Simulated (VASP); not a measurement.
# Li₂O: convergence, band structure

Li₂O, Fm-3m (no. 225), 3 atoms in the cell. AM05; PAW potentials O, Li_sv (PBE set). VASP 6.6.1.

Wanted: band energies at the path's corners within 0.02 eV; smallest gap over path and mesh within 0.01 eV.

What the run is for: bands; Route: fixed density (ICHARG 11).

Caution: the series after EDIFF ran at its loose choice, so their scatter is partly unfinished convergence.

Band energies at the path's corners: the two highest filled and two next bands alone, counted from the valence top.

POSCAR:
```
Li2O
1.0
    0.0000000000      2.3268543819      2.3268543819
    2.3268543819      0.0000000000      2.3268543819
    2.3268543819      2.3268543819      0.0000000000
O Li
1 2
Direct
    0.0000000000      0.0000000000      0.0000000000
    0.2500000000      0.2500000000      0.2500000000
    0.7500000000      0.7500000000      0.7500000000
```

The series start from Plane-wave cutoff (eV): 580; k-point mesh: 7 × 7 × 7; Electronic threshold (eV): 1e-6; Precision mode (PREC): Accurate; Bands in all (NBANDS): 19; Aspherical gradient terms in the spheres (LASPH): yes. Each series keeps the choices made before it, and each single choice may use up half of a tolerance. Times cover all steps of a run.

## Plane-wave cutoff (eV)

| Plane-wave cutoff (eV) | Band energies at the path's corners, largest deviation (eV) | Smallest gap over path and mesh (eV) | Time (s) |
|---|---|---|---|
| 400 | 0.184 | 4.827 | 15 |
| 500 | 0.025 | 4.855 | 16 |
| 580 | 0.012 | 4.856 | 29 |
| 650 | 0.010 | 4.858 | 30 |
| 800 (reference) | 0.000 | 4.862 | 40 |

Chosen: 800; the next looser run is off by more than half of the tolerance, so convergence isn't shown beyond this value.

## k-point mesh

| k-point mesh | Band energies at the path's corners, largest deviation (eV) | Smallest gap over path and mesh (eV) | Time (s) |
|---|---|---|---|
| 3 × 3 × 3 | 0.023 | 4.845 | 35 |
| 4 × 4 × 4 | 0.004 | 4.859 | 35 |
| 5 × 5 × 5 | 0.001 | 4.862 | 36 |
| 7 × 7 × 7 | 0.000 | 4.862 | 40 |
| 8 × 8 × 8 | 0.000 | 4.862 | 44 |
| 10 × 10 × 10 (reference) | 0.000 | 4.862 | 51 |

Chosen: 4 × 4 × 4, the loosest value from which every tighter one stays within half of the tolerance.

## Electronic threshold (eV)

| Electronic threshold (eV) | Band energies at the path's corners, largest deviation (eV) | Smallest gap over path and mesh (eV) | Time (s) |
|---|---|---|---|
| 0.001 | 0.003 | 4.853 | 16 |
| 0.0001 | 0.002 | 4.856 | 16 |
| 1e-5 | 0.000 | 4.860 | 18 |
| 1e-6 | 0.000 | 4.859 | 19 |
| 1e-7 (reference) | 0.000 | 4.859 | 21 |

Chosen: 0.0001.

## Precision mode (PREC)

| Precision mode (PREC) | Band energies at the path's corners, largest deviation (eV) | Smallest gap over path and mesh (eV) | Time (s) |
|---|---|---|---|
| SingleN | 0.004 | 4.859 | 7.7 |
| Normal | 0.000 | 4.856 | 8.7 |
| Accurate (reference) | 0.000 | 4.856 | 16 |

Chosen: SingleN.

## Bands in all (NBANDS)

| Bands in all (NBANDS) | Band energies at the path's corners, largest deviation (eV) | Smallest gap over path and mesh (eV) | Time (s) |
|---|---|---|---|
| 8 | 0.001 | 4.861 | 4.9 |
| 9 | 0.001 | 4.859 | 5.1 |
| 10 | 0.001 | 4.859 | 5.5 |
| 12 | 0.001 | 4.859 | 5.9 |
| 19 | 0.001 | 4.859 | 7.7 |
| 29 (reference) | 0.000 | 4.858 | 10 |

Chosen: 8.

## Aspherical gradient terms in the spheres (LASPH)

| Aspherical gradient terms in the spheres (LASPH) | Band energies at the path's corners, largest deviation (eV) | Smallest gap over path and mesh (eV) | Time (s) |
|---|---|---|---|
| yes | 0.000 | 4.861 | 4.9 |
| no | 0.000 | 4.861 | 3.6 |

Chosen: yes; no other choice that stays within half of the tolerance saves 30 % of the time.

## All choices together

| Input | Band energies at the path's corners, largest deviation (eV) | Smallest gap over path and mesh (eV) |
|---|---|---|
| the program's defaults (naive) | 0.027 | 4.856 |
| chosen settings | 0.005 | 4.861 |
| reference settings throughout | 0.000 | 4.862 |

The chosen settings stay within the tolerance of the reference run, but the reference itself isn't shown to be converged in: Plane-wave cutoff (eV).

## The input

INCAR.step1:
```
  GGA = AM
  ISMEAR = 0
  SIGMA = 0.03
  LWAVE = F
  LCHARG = T
  NBANDS = 8
  PREC = SingleN
  LASPH = T
  LREAL = F
  ALGO = Normal
  EDIFF = 1E-4
  NELM = 120
  GGA_COMPAT = F
  ENCUT = 800
  EFERMI = MIDGAP
```

INCAR.step2, as INCAR.step1 but for:
```
- LCHARG = T
+ LCHARG = F
+ ICHARG = 11
```

KPOINTS.step1:
```
Automatic mesh
0
Gamma
  4 4 4
  0 0 0
```

KPOINTS.step2:
```
path GXWKGLUWLK,UX
5
line-mode
reciprocal
 0.0000000000  0.0000000000  0.0000000000  G
 0.5000000000  0.0000000000  0.5000000000  X

 0.5000000000  0.0000000000  0.5000000000  X
 0.5000000000  0.2500000000  0.7500000000  W

 0.5000000000  0.2500000000  0.7500000000  W
 0.3750000000  0.3750000000  0.7500000000  K

 0.3750000000  0.3750000000  0.7500000000  K
 0.0000000000  0.0000000000  0.0000000000  G

 0.0000000000  0.0000000000  0.0000000000  G
 0.5000000000  0.5000000000  0.5000000000  L

 0.5000000000  0.5000000000  0.5000000000  L
 0.6250000000  0.2500000000  0.6250000000  U

 0.6250000000  0.2500000000  0.6250000000  U
 0.5000000000  0.2500000000  0.7500000000  W

 0.5000000000  0.2500000000  0.7500000000  W
 0.5000000000  0.5000000000  0.5000000000  L

 0.5000000000  0.5000000000  0.5000000000  L
 0.3750000000  0.3750000000  0.7500000000  K

 0.6250000000  0.2500000000  0.6250000000  U
 0.5000000000  0.0000000000  0.5000000000  X
```

Commands (each step's output is kept before the next begins):
```
cat potpaw_PBE.64/O/POTCAR potpaw_PBE.64/Li_sv/POTCAR > POTCAR
cp INCAR.step1 INCAR
cp KPOINTS.step1 KPOINTS
mpirun -np 1 vasp_std > vasp.out
cp INCAR.step2 INCAR
cp KPOINTS.step2 KPOINTS
mpirun -np 1 vasp_std > vasp.out
```

Limits: AM05 gaps are mostly well below measured ones; 5 points a segment give these numbers, but are too few to draw the bands.

The chosen input took VASP 6.6.1 4.9 s on 1 core (Intel Xeon 6975P-C (Granite Rapids)), a shared host.

## An input that fails: mixing far too strong

VASP's message: ERROR FEXCP: supplied Exchange-correletion table is too small, maximal index : 5280.

Changes against the starting input:
```
- NELM = 120
+ NELM = 97
+ IMIX = 1
+ AMIX = 2.0
+ BMIX = 0.0001
```
